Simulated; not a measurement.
**Does relaxation matter for the field gradients of CaF2 with Na replacing Ca?**

Start: a supercell of CaF2 (fluorite type, Fm-3m) built from a measured structure from the Crystallography Open Database (COD), with all atoms left at the host's positions.

Space group Fm-3m (No. 225); a = 10.9240 Å.

| site | Wyckoff | site symmetry | x | y | z |
| --- | --- | --- | --- | --- | --- |
| Na | 4a | m-3m | 0.0000 | 0.0000 | 0.0000 |
| Ca2 | 24d | m.mm | 0.2500 | 0.2500 | 0.0000 |
| Ca8 | 4b | m-3m | 0.5000 | 0.5000 | 0.5000 |
| F9 | 32f | .3m | 0.1250 | 0.1250 | 0.1250 |
| F12 | 32f | .3m | 0.6250 | 0.3750 | 0.3750 |

One atom of each set is listed; the run and its k-mesh use a cell of 24 atoms with edges of 7.72, 7.72, 7.72 Å.

All values are calculated (DFT, PBE, plane waves and PAW, scalar-relativistic, collinear spin, 420 eV cutoff, Γ-centred 3×3×3 k-points, Fermi–Dirac smearing 0.01 eV), not measured. Start moments as typed (μB): 1 on each Na, none on the rest.

The largest force at the start is 0.35 eV/Å. Relaxing the ions at fixed cell moves them by 0.069 Å at most (atom 9, F) and 0.042 Å rms. End positions:

Na (0.0000, 0.0000, 0.0000)
Ca2 (0.2500, 0.2500, 0.0000)
Ca8 (0.5000, 0.5000, 0.5000)
F9 (0.1287, 0.1287, 0.1287)
F12 (0.6240, 0.3760, 0.3760)

| site | moved (Å) | first shell before | first shell after | V_zz before (10²¹ V/m²) | η before |
| --- | --- | --- | --- | --- | --- |
| Na | 0.000 | 8 F at 2.37 Å | 8 F at 2.43 Å | 0.00 | – |
| Ca2 | 0.000 | 8 F at 2.37 Å | 8 F at 2.34–2.37 Å | -0.42 | 0.35 |
| F9 | 0.069 | 1 Na at 2.37 Å, 3 Ca at 2.37 Å | 3 Ca at 2.34 Å, 1 Na at 2.43 Å | 1.86 | 0.00 |
| F12 | 0.020 | 4 Ca at 2.37 Å | 4 Ca at 2.35–2.37 Å | 0.76 | 0.00 |

Q: How do the gradients change?

A: 

```
site  V_zz after  η after  change of V_zz
  Na        0.00        –            0.00
 Ca2        0.63     0.23               –
  F9        1.24     0.00           -0.62
 F12        0.75     0.00           -0.01
```

The largest change of V_zz along a kept axis is on F9, from 1.86 to 1.24. On Ca2 the largest principal value lies along another axis in the second run, so the two V_zz can't be compared directly. Other sites without a gradient aren't listed.

The defect repeats with the cell of 24 atoms, so it feels its images: sites between two images don't show the values beside a lone defect, and zeros or small values of η there can come from the images' arrangement. The defect cell has no gap above 0.1 eV on its mesh, so the values can hang on the smearing and the k-mesh. The run lost most of its start moments on Na; a state with other moments may lie lower.
Before: The neighbours have not yet relaxed around the defect (largest force 0.35 eV/Å), so a real crystal will differ.
After: The relaxation keeps the site symmetry m-3m of the start, so the impurity can't leave its site; a distortion that would localise the partly filled state isn't explored.

Run times: of two timed runs behind this (inputs of 24 atoms), the shorter took 79 s of wall time and the longer 3.4 min, on one thread of Arm Neoverse V2. Launch command: `dft run input.yaml --threads 1 --pin off --max-ram 3072MiB --backend cpu --events-out ev --progress --plain --runs-dir out`. The machines were shared, and the program was a development build.
